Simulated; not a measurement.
## TiPd2: equation of state with PBEsol

TiPd2:

```xyz
3
Lattice="-1.6374 1.6374 4.3882 1.6374 -1.6374 4.3882 1.6374 1.6374 -4.3882" Properties=species:S:1:pos:R:3 pbc="T T T"
Pd    0.0000    0.0000    3.0115
Pd    0.0000    0.0000    5.7650
Ti    0.0000    0.0000    0.0000
```

The cell comes from a database or a generator and needn't be the stable form of this composition.

| Property | Result |
| --- | --- |
| Program | unnamed code |
| Task | equation of state |
| Functional | PBEsol |
| Potentials or basis | built-in PAW |
| Cutoff | 420 eV |
| Density cutoff | 1680 eV |
| k mesh | 11 × 11 × 11 |
| Occupations | fermi-dirac, width 0.05 eV |
| Spin | no spin polarisation |

| Quantity | Value |
| --- | --- |
| Equilibrium volume | 14.92 Å³/atom |
| Bulk modulus at fixed shape and positions | 187 GPa |
| Pressure derivative of the bulk modulus | 4.9 |

Energy against volume, from the lowest point:
```tsv
volume (Å³/atom)	energy (meV/atom)
14.746	0.42
15.059	0.00
15.373	6.87
15.687	20.18
16.001	39.20
16.314	63.24
16.628	91.73
```

All runs of the series together: 31 s on 2 threads of AMD EPYC 7R43 64-Core Processor (Zen 3) (shared host).

Caveat: the cell was scaled at fixed shape and fractional positions, which overstates the stiffness of a crystal with free parameters, most of all of layers and chains.
